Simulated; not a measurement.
**BeI2: from a migration barrier to a jump rate**

Computed with DFT PBE+D3(BJ), scalar-relativistic, plane waves, PAW. Settings: plane waves to 420 eV, k-mesh 2×2×2 (Γ-centred), Gaussian smearing 0.05 eV. No spin polarisation.

In a supercell of 24 sites an atom of Be jumps into a neighbouring Be vacancy, a = 2.98 Å from site to site in the perfect crystal, with a cell charge of -2 (uniform background, no finite-size correction). The half-way point, relaxed in its symmetry, lies 0.694 eV above the relaxed vacancy. Take it as the barrier; the order of the saddle wasn't checked, and the cell is small.

Question: With an assumed attempt frequency of 10¹³ s⁻¹, how often does the jump happen, and how fast does the vacancy diffuse?

Answer: Transition-state theory gives Γ = ν exp(−E/k_BT), and one such jump direction contributes Γa²/6 to the vacancy's diffusion coefficient averaged over directions:

```
T (K) E/k_BT      Γ (1/s)  Γa²/6 (cm²/s)
  300    26.8   2.2 × 10^1   3.3 × 10^-15
  600    13.4   1.5 × 10^7    2.2 × 10^-9
 1000     8.1   3.2 × 10^9    4.7 × 10^-7
 1500     5.4  4.7 × 10^10    6.9 × 10^-6
```

The rate reaches one jump a second at T = E/(k_B ln 10¹³) = 269 K. The number of equivalent jumps multiplies D if they link up through the crystal; a hop between two sites alone gives no long-range diffusion, which then waits on a higher barrier. In either case the atoms' own diffusion carries the vacancy concentration and a correlation factor besides. Rows above the melting point are formal, and so are rows where E/k_BT falls under about 3, since the theory needs rare jumps.

Question: How much does an error of 0.1 eV in the barrier matter?

Answer: It multiplies the rate by exp(0.1 eV/k_BT): 48 at 300 K and 3.2 at 1000 K, more than the usual doubt about ν at low temperature.

Cost: 2 runs of about 8.3 core-minutes in all, on Intel Xeon Platinum 8375C (Ice Lake) (shared hosts).